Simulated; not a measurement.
**RbH: vacancy hop by nudged elastic band**

The command:

```bash
dft run input.yaml --threads 4 --pin off --max-ram 8192MiB --backend cpu --events-out ev --progress --plain --runs-dir out
```

The input file (plane waves):

```yaml
crystal:
  lattice:
    - [0.0, 6.006628, 6.006628]
    - [6.006628, 0.0, 6.006628]
    - [6.006628, 6.006628, 0.0]
  atoms:
    - { symbol: Rb, position: [0.00248486, -0.00523565, -0.00048343] }
    - { symbol: H, position: [0.24946755, 0.25654092, 0.24989404] }
    - { symbol: Rb, position: [0.00079214, 0.00397412, 0.49320899] }
    - { symbol: H, position: [0.24650264, 0.24933801, 0.7496696] }
    - { symbol: Rb, position: [-0.00251321, 0.49973758, -0.00273318] }
    - { symbol: H, position: [0.24998205, 0.75075815, 0.24720184] }
    - { symbol: H, position: [0.25605516, 0.7485083, 0.74377127] }
    - { symbol: Rb, position: [0.4974084, -0.00158704, 0.00010532] }
    - { symbol: H, position: [0.74923208, 0.25038057, 0.25089032] }
    - { symbol: Rb, position: [0.50028257, 0.00026575, 0.49923569] }
    - { symbol: H, position: [0.74668821, 0.2477539, 0.75603781] }
    - { symbol: Rb, position: [0.50006164, 0.49862523, -0.00047934] }
    - { symbol: H, position: [0.74918621, 0.7482635, 0.25098024] }
    - { symbol: Rb, position: [0.49750224, 0.50386596, 0.50189629] }
    - { symbol: H, position: [0.74937341, 0.74419767, 0.75199532] }
kpoints:
  mp_grid: { grid: [2, 2, 2] }
magnetization:
  spin_polarized: false
scf:
  occupations: { method: cold, width: 0.15 }
hamiltonian:
  pseudopotentials: { kind: paw }
  xc: pbe
basis:
  ecutwfc: 420
neb:
  images: 5
  relax_end_points: true
  climbing: true
  f_tol: 0.1
  max_iterations: 40
  order_check: false
  final_atoms:
    - { symbol: Rb, position: [0.00248486, -0.00523565, -0.00048343] }
    - { symbol: H, position: [0.24946755, 0.25654092, 0.24989404] }
    - { symbol: Rb, position: [0.00079214, 0.00397412, 0.49320899] }
    - { symbol: H, position: [0.24650264, 0.24933801, 0.7496696] }
    - { symbol: Rb, position: [-0.00288779, 0.49797306, 0.49568127] }
    - { symbol: H, position: [0.24998205, 0.75075815, 0.24720184] }
    - { symbol: H, position: [0.25605516, 0.7485083, 0.74377127] }
    - { symbol: Rb, position: [0.4974084, -0.00158704, 0.00010532] }
    - { symbol: H, position: [0.74923208, 0.25038057, 0.25089032] }
    - { symbol: Rb, position: [0.50028257, 0.00026575, 0.49923569] }
    - { symbol: H, position: [0.74668821, 0.2477539, 0.75603781] }
    - { symbol: Rb, position: [0.50006164, 0.49862523, -0.00047934] }
    - { symbol: H, position: [0.74918621, 0.7482635, 0.25098024] }
    - { symbol: Rb, position: [0.49750224, 0.50386596, 0.50189629] }
    - { symbol: H, position: [0.74937341, 0.74419767, 0.75199532] }
```

Origin of the cell: a database entry, scaled a little.

The cell is 2×2×2 cells of RbH with one Rb taken out; atom 5 (Rb) hops into the empty site, 4.22 Å away before the end points are relaxed. All atoms were shaken by about 0.02 Å first.

Output (shortened):

```
Warning: neb: disabling space-group detection — the band's intermediate images generally break the endpoint symmetry, so no spatial operation reduces the k-mesh or symmetrises the density, ex […]
Pseudopotentials: kind: paw
Pseudopotential: Rb, paw, valence charge 9, recommended cutoff 420 eV (normal), Rb.paw
Pseudopotential: H, paw, valence charge 1, recommended cutoff 420 eV (normal), H.paw
Functional definition: PBE
  exchange = pbe_x(kappa = kappa, mu = beta*pi^2/3)
  correlation = pbe_c(beta = beta)
parallel-image band execution: 4 concurrent image workers
NEB image 0
Crystal: 15 atoms, lattice volume = 433.433 Å³
Basis set: ecut = 420 eV, 8393 PW (Γ), exchange–correlation on 120×120×120 points (8 copies of the dense FFT grid, shifted against one another)
Bands: 51, of which v1, the nominal top of the filled ones, is band 36 counted from 1 (35 counted from 0)
[… 6 lines left out …]
Initial density: superposition of atomic densities (neutral atoms: chi_scale 0, normalization atom), corrected by the library's trained network
Functional: x = pbe(κ = 0.804, μ = 0.219515), c = pbe(β = 0.066725)
SCF iter   1: F=—  HF=-22997.955693 eV  Δρ=4.28e-3  dr2=2.00e-1
SCF iter   2: F=—  HF=-23101.173136 eV  S|Δr|=    0.00e0  Δρ=1.33e-1  dr2=1.70e2  defer=59  recentre
SCF iter   3: F=—  HF=-22997.924841 eV  S|Δr|=    0.00e0  Δρ=4.53e-3  dr2=1.74e-1  defer=67
[… 9 lines left out …]
SCF iter  13: F=—  HF=-22997.911609 eV  S|Δr|=    0.00e0  Δρ=1.40e-5  dr2=1.26e-6  defer=71
SCF iter  14: F=—  HF=-22997.911924 eV  S|Δr|=    0.00e0  Δρ=8.11e-6  dr2=6.03e-7  defer=71
SCF iter  15: F=-22997.911924 eV  HF=-22997.911924 eV  S|Δr|=    0.00e0  Δρ=1.89e-6  dr2=2.92e-8
NEB iter   1: max|band force component| = 7.079e-1 eV/Å  barrier→ = 0.9698 eV  barrier← = 0.9698 eV  Δτ_max = 0.2000 Å  (111 SCF iters)
NEB iter   2: max|band force component| = 2.435e-1 eV/Å  barrier→ = 0.4472 eV  barrier← = 0.4472 eV  CI = image 3  Δτ_max = 0.1084 Å  (49 SCF iters)
NEB iter   3: max|band force component| = 5.565e-2 eV/Å  barrier→ = 0.3523 eV  barrier← = 0.3523 eV  CI = image 3  Δτ_max = 0.0442 Å  (43 SCF iters)
NEB iter   4: max|band force component| = 6.730e-2 eV/Å  barrier→ = 0.3402 eV  barrier← = 0.3402 eV  CI = image 3  Δτ_max = 0.0000 Å  (8 SCF iters)
--- NEB band (7 images, 4 band iterations, 211 SCF iterations, 46 more in tests of the images' electronic states and relaxations of end points) ---
  forward barrier  = 0.340234 eV
  backward barrier = 0.340231 eV
  lagrangian_above_aufbau_ev (what the smearing adds, to first order; not taken off the barriers): saddle image +0.031655 eV, end points +0.057250 and +0.057152 eV
  climbing image's point = of an order that was not read
  energies are F+E_penalty+E_count in eV, relative to image 0
  image     s (Å)  Δ vs image 0  max|band force component| (eV/Å)
      0    0.0000      0.000000                                 —
      1    0.7745      0.087722                          4.106e-2
      2    1.5486      0.258922                          6.396e-2
  *   3    2.3501      0.340234                          2.032e-2
      4    3.1487      0.260024                          6.730e-2
      5    3.9191      0.089396                          4.083e-2
      6    4.6899      0.000003                                 —
```

The converged band:

```csv
image,path over all atoms (Å),ΔF (eV),Rb x,y,z (Å)
0,0.00,0.000,2.99,-0.01,3.00
1,0.77,0.088,3.44,0.44,3.00
2,1.55,0.259,3.95,0.95,3.00
3,2.35,0.340,4.50,1.49,3.00
4,3.15,0.260,5.04,2.04,3.00
5,3.92,0.089,5.55,2.54,3.00
6,4.69,0.000,6.00,2.99,3.00
```

Relaxed start, forces in eV/Å:

```xyz
15
Lattice="0.000 6.007 6.007 6.007 0.000 6.007 6.007 6.007 0.000" Properties=species:S:1:pos:R:3:forces:R:3 pbc="T T T" image=0
Rb   -0.008   -0.004   -0.010    0.004    0.000    0.002
H     2.807    2.995    3.003   -0.006    0.000   -0.001
Rb    3.001    2.997    0.000    0.000   -0.002   -0.001
H     6.000    6.193    2.997    0.000    0.005    0.001
Rb    2.993   -0.013    2.999    0.001    0.003   -0.002
H     6.005    2.996    6.197   -0.002    0.001    0.002
H     9.002    6.000    6.004    0.001    0.001   -0.001
Rb   -0.004    2.996    2.998    0.000    0.000    0.000
H     2.998    6.003    6.003    0.000   -0.002   -0.001
Rb    2.998    6.001    2.999    0.000    0.000    0.002
H     6.001    9.007    5.805    0.000   -0.002   -0.002
Rb    2.998    2.997    6.002    0.001    0.001    0.000
H     6.000    5.806    9.002    0.000   -0.004    0.001
Rb    6.003    6.001    6.003   -0.004    0.000   -0.001
H     9.198    9.004    9.004    0.005   -0.001    0.001
```

Highest image (3), forces in eV/Å:

```xyz
15
Lattice="0.000 6.007 6.007 6.007 0.000 6.007 6.007 6.007 0.000" Properties=species:S:1:pos:R:3:forces:R:3 pbc="T T T" image=3
Rb    0.124   -0.139    0.243   -0.003    0.004    0.005
H     2.660    3.335    3.001    0.003   -0.004    0.000
Rb    2.866    3.128   -0.254    0.004   -0.003   -0.005
H     5.840    6.161    2.997   -0.008    0.007    0.000
Rb    4.498    1.494    2.996   -0.002    0.001    0.000
H     5.854    2.849    5.930    0.008    0.008   -0.009
H     9.150    6.145    5.931   -0.007   -0.007   -0.009
Rb   -0.043    2.960    2.998   -0.020   -0.020    0.000
H     3.145    6.148    6.074   -0.008   -0.008    0.009
Rb    3.034    6.037    2.998    0.020    0.020    0.000
H     5.854    8.856    6.072    0.007    0.007    0.010
Rb    2.865    3.129    6.251    0.004   -0.005    0.004
H     6.338    5.662    9.005   -0.003    0.003    0.000
Rb    6.134    5.867    5.750   -0.005    0.004   -0.005
H     9.165    8.843    9.005    0.008   -0.008   -0.001
```

Relaxed end, forces in eV/Å:

```xyz
15
Lattice="0.000 6.007 6.007 6.007 0.000 6.007 6.007 6.007 0.000" Properties=species:S:1:pos:R:3:forces:R:3 pbc="T T T" image=6
Rb   -0.012   -0.008   -0.010    0.001    0.000    0.001
H     3.000    3.192    3.004   -0.002    0.002   -0.001
Rb    2.995    2.992    0.001    0.003    0.001   -0.004
H     5.806    6.000    2.990   -0.003    0.000    0.003
Rb    5.998    2.994    2.997    0.002    0.000   -0.001
H     6.001    2.994    6.001   -0.001    0.001   -0.001
H     8.998    5.997    6.200    0.002    0.001   -0.002
Rb   -0.005    2.996    2.996   -0.002   -0.001    0.002
H     2.999    6.004    5.807   -0.001   -0.002   -0.002
Rb    2.996    6.000    2.999    0.003    0.001    0.000
H     6.000    9.002    6.000    0.000    0.000    0.001
Rb    2.996    3.003    6.004    0.000   -0.003    0.002
H     6.196    5.997    9.003    0.000    0.001    0.000
Rb    6.006    5.998    5.996   -0.003    0.003    0.001
H     9.002    8.809    9.003    0.000   -0.002    0.002
```

Barrier of this path: 0.34 eV forwards, 0.34 eV backwards, after 4 band iterations.

Caveats: no moments, though an odd count or open d shells may carry them; the k mesh is coarse if the cell is a metal; a small cell with a neutral vacancy and no spin, whose shape can make like sites unlike; the cell is held at a rescaled volume, and strain moves barriers; the hop was drawn among near neighbours and need not be the easiest path; few images and a loose tolerance, and neither the top nor the ends were tested for their order.

The run took 96 s on 4 threads of Arm Neoverse V1, with other jobs on the host, peak memory 1.7 GiB, from the program's own first density.
